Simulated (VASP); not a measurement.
# Cr (P6_3/mmc) in VASP: further runs

The runs below take Cr through single point, with PBEsol.

Everything below comes from runs of VASP 6.6.1. Logs are shortened: lines on timing, memory, paths and dates and some standing lists are left out, and cuts for length are marked.

## 1. The crystal as given

It takes space group P6_3/mmc (No. 194, hexagonal). The conventional cell has a = 2.714 Å, b = 2.714 Å, c = 4.410 Å, α = 90.00°, β = 90.00°, γ = 120.00°. Cr (site symmetry -6m2) is surrounded by 12 Cr at 2.71 Å.

This isn't the form of Cr at room conditions, which is bcc.

## 2. Single point, PBEsol, collinear spin, ferromagnetic start

Contents of INCAR:

```
SYSTEM = Cr
ADDGRID = .FALSE.
ALGO = Normal
EDIFF = 1E-6
ENCUT = 500
GGA = PS
ISIF = 2
ISMEAR = 1
ISPIN = 2
LASPH = .TRUE.
LCHARG = .FALSE.
LMAXMIX = 4
LORBIT = 11
LREAL = .FALSE.
LWAVE = .FALSE.
MAGMOM = 3 3
NELM = 100
PREC = Accurate
SIGMA = 0.1
```

Contents of KPOINTS:

```
k-points
0
G
  17 17 9
  0 0 0
```

Contents of POSCAR:

```
Cr
1.0
    2.7140000000      0.0000000000      0.0000000000
   -1.3570000000      2.3503929459      0.0000000000
    0.0000000000      0.0000000000      4.4100000000
Cr
2
Direct
    0.6666666667      0.3333333333      0.7500000000
    0.3333333333      0.6666666667      0.2500000000
```

Potentials or basis: VASP PAW PBE potentials, release 64 (Cr_pv).

Launch:

```bash
$ cat potpaw_PBE.64/Cr_pv/POTCAR > POTCAR
$ mpirun -np 1 vasp_std > vasp.out
```

OUTCAR:

```text
SYSTEM = Cr
   EDIFF = 1E-6
   ENCUT = 500
   GGA = PS
   ISIF = 2
   ISMEAR = 1
   ISPIN = 2
   LASPH = .TRUE.
   LORBIT = 11
   LREAL = .FALSE.
   NELM = 100
   PREC = Accurate

 Found    165 irreducible k-points:

 Following reciprocal coordinates:
            Coordinates               Weight
  0.000000  0.000000  0.000000      1.000000
  0.058824  0.000000  0.000000      6.000000
  0.117647  0.000000  0.000000      6.000000
  0.176471  0.000000  0.000000      6.000000
  0.235294  0.000000  0.000000      6.000000
  0.294118 -0.000000  0.000000      6.000000
   k-points           NKPTS =    165   k-points in BZ     NKDIM =    165   number of bands    NBANDS=     19
   number of dos      NEDOS =    301   number of ions     NIONS =      2
   total plane-waves  NPLWV =  12800
   dimension x,y,z NGX =    20 NGY =   20 NGZ =   32
   dimension x,y,z NGXF=    40 NGYF=   40 NGZF=   64
   ions per type =               2
   NGX,Y,Z   is equivalent  to a cutoff of  12.25, 12.25, 12.06 a.u.
   NGXF,Y,Z  is equivalent  to a cutoff of  24.50, 24.50, 24.13 a.u.
 SYSTEM =  Cr
   PREC   = accura    normal or accurate (medium, high low for compatibility)
   ISTART =      0    job   : 0-new  1-cont  2-samecut
   ICHARG =      2    charge: 1-file 2-atom 10-const
   ISPIN  =      2    spin polarized calculation?
   LNONCOLLINEAR =      F non collinear calculations
   LSORBIT =      F    spin-orbit coupling
   LASPH  =      T    aspherical Exc in radial PAW
   ENCUT  =  500.0 eV  36.75 Ry    6.06 a.u.   4.95  4.95  8.04*2*pi/ulx,y,z
   NELM   =    100;   NELMIN=  2; NELMDL= -5     # of ELM steps
   EDIFF  = 0.1E-05   stopping-criterion for ELM
   LREAL  =      F    real-space projection
   EDIFFG = 0.1E-04   stopping-criterion for IOM
   NSW    =      0    number of steps for IOM
   IBRION =     -1    ionic relax: 0-MD 1-quasi-New 2-CG
   NFREE  =      0    steps in history (QN), initial steepest desc. (CG)
   ISIF   =      2    stress and relaxation
   ISYM   =      2    0-nonsym 1-usesym 2-fastsym
   POTIM  = 0.5000    time-step for ionic-motion
   TEBEG  =    0.0;   TEEND  =   0.0 temperature during run
   PSTRESS=    0.0 pullay stress
   NELECT =      24.0000    total number of electrons
   NUPDOWN=      -1.0000    fix difference up-down
   EMIN   =  10.00;   EMAX   =-10.00  energy-range for DOS
   EFERMI =   0.00;   METHOD = LEGACY
   ISMEAR =     1;   SIGMA  =   0.10  broadening in eV -4-tet -1-fermi 0-gaus
   EFERMI_NEDOS =   21; number of points for ismear=-14 and -15
   IALGO  =     38    algorithm
   IMIX   =      4    mixing-type and parameters
     AMIX     =   0.40;   BMIX     =  1.00
     AMIX_MAG =   1.60;   BMIX_MAG =  1.00
  volume/ion in A,a.u.               =      14.07        94.92
  Fermi-wavevector in a.u.,A,eV,Ry     =   1.552681  2.934142 32.801180  2.410819
  Thomas-Fermi vector in A             =   2.657021
   LORBIT       =     11    0 simple, 1 ext, 2 COOP (PROOUT), +10 PAW based schemes
   GGA     = PS    functional components
   LHFCALC =     F    Hartree Fock is set to
   AEXX    =    0.0000 exact exchange contribution
   IVDW    =     0    specifies the selected vdW correction
   LEPSILON=     F    determine dielectric tensor
   LRPA    =     F    only Hartree local field effects (RPA)
 spin polarized calculation
 Methfessel and Paxton  Order N= 1 SIGMA  =   0.10
  energy-cutoff  :      500.00
  volume of cell :       28.13
 maximum number of plane-waves:       739
 NGX is ok and might be reduce to    20
   NGX =  9   NGY =  9   NGZ = 17

 number of electron      23.9999990 magnetization       1.8452412

 Free energy of the ion-electron system (eV)
  ---------------------------------------------------
  ext. energy  EPLUGINS =         0.00000000
  ---------------------------------------------------
  free energy    TOTEN  =       -18.89689820 eV

  energy without entropy =      -18.89672992  energy(sigma->0) =      -18.89684210

 E-fermi :   8.1435     XC(G=0): -12.6912

 val. band max:        8.1430847891   @ k =   0.3529  -0.0000   0.3333
 cond. band min:       8.1436368343   @ k =   0.2353   0.1176   0.3333
 fundamental gap:      0.0005520452
 Fermi energy:         8.1434752430

 spin component 1

 k-point     1 :       0.0000    0.0000    0.0000
  band No.  band energies     occupation
      1     -35.1798      1.00000
      2     -34.8355      1.00000
      3     -34.8355      1.00000
      4     -34.7686      1.00000
      5     -34.7686      1.00000
      6     -34.6896      1.00000
[... 11 lines left out ...]
     18       9.5132     -0.00000
     19      14.9426      0.00000
[... 89 lines left out ...]
 k-point     6 :       0.2941   -0.0000    0.0000
  band No.  band energies     occupation
      1     -35.0679      1.00000
      2     -35.0627      1.00000
      3     -34.9994      1.00000
      4     -34.9058      1.00000
      5     -34.8078      1.00000
      6     -34.7421      1.00000
[... 11 lines left out ...]
     18      14.1550      0.00000
     19      14.9633      0.00000

 [... further k-points ...]

 spin component 2

 k-point     1 :       0.0000    0.0000    0.0000
  band No.  band energies     occupation
      1     -34.3932      1.00000
      2     -33.9611      1.00000
      3     -33.9611      1.00000
      4     -33.8931      1.00000
      5     -33.8931      1.00000
      6     -33.8925      1.00000
[... 11 lines left out ...]
     18      10.3788      0.00000
     19      15.9512      0.00000
[... 89 lines left out ...]
 k-point     6 :       0.2941   -0.0000    0.0000
  band No.  band energies     occupation
      1     -34.2734      1.00000
      2     -34.1993      1.00000
      3     -34.1293      1.00000
      4     -34.0330      1.00000
      5     -33.9460      1.00000
      6     -33.9329      1.00000
[... 11 lines left out ...]
     18      14.7277      0.00000
     19      16.0212      0.00000

 [... further k-points ...]

------------------------ aborting loop because EDIFF is reached ----------------------------------------

  FORCE on cell =-STRESS in cart. coord.  units (eV):
  Direction    XX          YY          ZZ          XY          YZ          ZX
  --------------------------------------------------------------------------------------
  -------------------------------------------------------------------------------------
  Total       -5.8503870     -5.8503870     -5.1283534      0.0000000      0.0000000      0.0000000
  in kB     -333.2009812   -333.2009813   -292.0785210      0.0000000      0.0000000      0.0000000
  external PRESSURE =    -319.4934945 kB  Pullay stress =       0.0000000 kB

 VOLUME and BASIS-vectors are now :
 -----------------------------------------------------------------------------
  energy-cutoff  :      500.00
  volume of cell :       28.13
      direct lattice vectors                 reciprocal lattice vectors
     2.714000000  0.000000000  0.000000000     0.368459838  0.212730387  0.000000000
    -1.357000000  2.350392946  0.000000000     0.000000000  0.425460773  0.000000000
     0.000000000  0.000000000  4.410000000     0.000000000  0.000000000  0.226757370

 POSITION                                       TOTAL-FORCE (eV/Angst)
 -----------------------------------------------------------------------------------
      1.35700      0.78346      3.30750        -0.000000      0.000000      0.000000
     -0.00000      1.56693      1.10250         0.000000     -0.000000      0.000000
 -----------------------------------------------------------------------------------
    total drift:                               -0.000000      0.000000     -0.000000

  FREE ENERGIE OF THE ION-ELECTRON SYSTEM (eV)
  ---------------------------------------------------
  free  energy   TOTEN  =       -18.8968981981 eV

  energy  without entropy=      -18.8967299166  energy(sigma->0) =      -18.89684210

 total charge

# of ion       s       p       d       tot
------------------------------------------
    1        0.376   6.282   4.055  10.713
    2        0.376   6.282   4.055  10.713
--------------------------------------------------
tot          0.752  12.563   8.110  21.425

 magnetization (x)

# of ion       s       p       d       tot
------------------------------------------
    1        0.001   0.024   0.827   0.852
    2        0.001   0.024   0.827   0.852
--------------------------------------------------
tot          0.002   0.049   1.654   1.705
```

OSZICAR:

```text
N       E                     dE             d eps       ncg     rms          rms(c)
DAV:   1     0.236368231063E+03    0.23637E+03   -0.14008E+04 12572   0.146E+03
DAV:   2    -0.134196510229E+02   -0.24979E+03   -0.24476E+03 12687   0.427E+02
DAV:   3    -0.212110140737E+02   -0.77914E+01   -0.76109E+01 13265   0.898E+01
DAV:   4    -0.213182552554E+02   -0.10724E+00   -0.10713E+00 15731   0.977E+00
DAV:   5    -0.213205673895E+02   -0.23121E-02   -0.23111E-02 14391   0.141E+00    0.193E+01
DAV:   6    -0.186819427093E+02    0.26386E+01   -0.17042E+01 12990   0.449E+01    0.539E+00
DAV:   7    -0.188872723864E+02   -0.20533E+00   -0.71148E-01 13731   0.776E+00    0.284E+00
DAV:   8    -0.188986969345E+02   -0.11425E-01   -0.30069E-02 14995   0.135E+00    0.106E+00
DAV:   9    -0.188959187393E+02    0.27782E-02   -0.10220E-02 14739   0.810E-01    0.342E-01
DAV:  10    -0.188967426734E+02   -0.82393E-03   -0.29790E-03 13718   0.421E-01    0.151E-01
DAV:  11    -0.188968662871E+02   -0.12361E-03   -0.17439E-04 16899   0.120E-01    0.682E-02
DAV:  12    -0.188968980948E+02   -0.31808E-04   -0.46360E-05 13911   0.621E-02    0.257E-02
DAV:  13    -0.188968981981E+02   -0.10334E-06   -0.85236E-06 15092   0.252E-02
   1 F= -.18896898E+02 E0= -.18896842E+02  d E =-.168282E-03  mag=     1.8430
```

Run time: 92 s. Hardware: 1 thread of Intel Xeon Platinum 8488C (Sapphire Rapids), shared host; peak memory 0.22 GiB.

These settings aren't checked as converged: the numbers below hold their error.

What came out:

| Quantity | Value |
| --- | --- |
| Free energy | -18.8969 eV |
| Pressure | -31.9 GPa |
| Band gap on the k mesh | none (metal or under the smearing width) |
| Net moment | 1.85 μB per cell |
| Site moments | Cr +0.85 μB |
| Valence electrons inside the program's atomic spheres | Cr 10.71 |

Caveat: the pressure on the cell as given is tens of GPa; the PAW data sets were made with another functional, which shifts forces and pressure a little.

## 3. Single point, PBEsol, collinear spin, ferromagnetic start

INCAR, as its differences from that of step 2:

```diff
@@ -17,3 +17,3 @@
 NELM = 100
-PREC = Accurate
+PREC = Low
 SIGMA = 0.1
```

KPOINTS is that of step 2.

POSCAR is that of step 2.

Potentials or basis: VASP PAW PBE potentials, release 64 (Cr_pv).

Launch:

```bash
$ cat potpaw_PBE.64/Cr_pv/POTCAR > POTCAR
$ mpirun -np 1 vasp_std > vasp.out
```

Wall time 41 s (1 thread of Intel Xeon Platinum 8488C (Sapphire Rapids), shared host); peak memory 0.2 GiB.

The run converged, but some of its settings lie outside the range that counts as converged, so its numbers aren't taken as properties of the crystal.

What came out:

* Free energy: -18.9003 eV
* Pressure: -31.9 GPa
* Band gap on the k mesh: none (metal or under the smearing width)
* Net moment: 1.84 μB per cell
* Site moments: Cr +0.85 μB
* Valence electrons inside the program's atomic spheres: Cr 10.71

Caveat: the pressure on the cell as given is tens of GPa; the PAW data sets were made with another functional, which shifts forces and pressure a little.

## 4. Single point, PBEsol, collinear spin, ferromagnetic start

INCAR, as its differences from that of step 3:

```diff
@@ -17,3 +17,3 @@
 NELM = 100
-PREC = Low
+PREC = Normal
 SIGMA = 0.1
```

KPOINTS is that of step 3.

POSCAR is that of step 3.

Launch:

```bash
$ cat potpaw_PBE.64/Cr_pv/POTCAR > POTCAR
$ mpirun -np 1 vasp_std > vasp.out
```

Run time: 43 s. Hardware: 1 thread of Intel Xeon Platinum 8488C (Sapphire Rapids), shared host; peak memory 0.21 GiB.

The run converged, but some of its settings lie outside the range that counts as converged, so its numbers aren't taken as properties of the crystal.

Results:

* Free energy: -18.8969 eV
* Pressure: -32.0 GPa
* Band gap on the k mesh: none (metal or under the smearing width)
* Net moment: 1.85 μB per cell
* Site moments: Cr +0.85 μB
* Valence electrons inside the program's atomic spheres: Cr 10.71

Caveat: the pressure on the cell as given is tens of GPa; the PAW data sets were made with another functional, which shifts forces and pressure a little.

## 5. Single point, PBEsol, collinear spin, ferromagnetic start

INCAR, as its differences from that of step 4:

```diff
@@ -13,3 +13,3 @@
 LORBIT = 11
-LREAL = .FALSE.
+LREAL = Auto
 LWAVE = .FALSE.
@@ -17,3 +17,3 @@
 NELM = 100
-PREC = Normal
+PREC = Accurate
 SIGMA = 0.1
```

KPOINTS is that of step 4.

POSCAR is that of step 4.

Launch:

```bash
$ cat potpaw_PBE.64/Cr_pv/POTCAR > POTCAR
$ mpirun -np 1 vasp_std > vasp.out
```

It took 3 min on 1 thread of Intel Xeon Platinum 8488C (Sapphire Rapids), shared host; peak memory 0.22 GiB.

These settings aren't checked as converged: the numbers below hold their error.

What came out:

| Item | Value |
| --- | --- |
| Free energy | -18.8970 eV |
| Pressure | -32.0 GPa |
| Band gap on the k mesh | none (metal or under the smearing width) |
| Net moment | 1.85 μB per cell |
| Site moments | Cr +0.85 μB |
| Valence electrons inside the program's atomic spheres | Cr 10.71 |

Caveat: the pressure on the cell as given is tens of GPa; the PAW data sets were made with another functional, which shifts forces and pressure a little.

## 6. For comparison

An earlier run on the cell as given: functional PBE; potentials or basis VASP PAW PBE potentials, release 64 (Cr_pv); cutoff 520 eV; k mesh 11 × 11 × 6; occupations fermi-dirac, width 0.05 eV; collinear spin, ferromagnetic start; starting moments [3.0, 3.0] μB.

- Pressure: -25.5 GPa
- Band gap on the k mesh: none (metal or under the smearing width)
- Net moment: 1.77 μB per cell
- Site moments: Cr +0.82 μB
- Valence electrons inside the program's atomic spheres: Cr 10.72
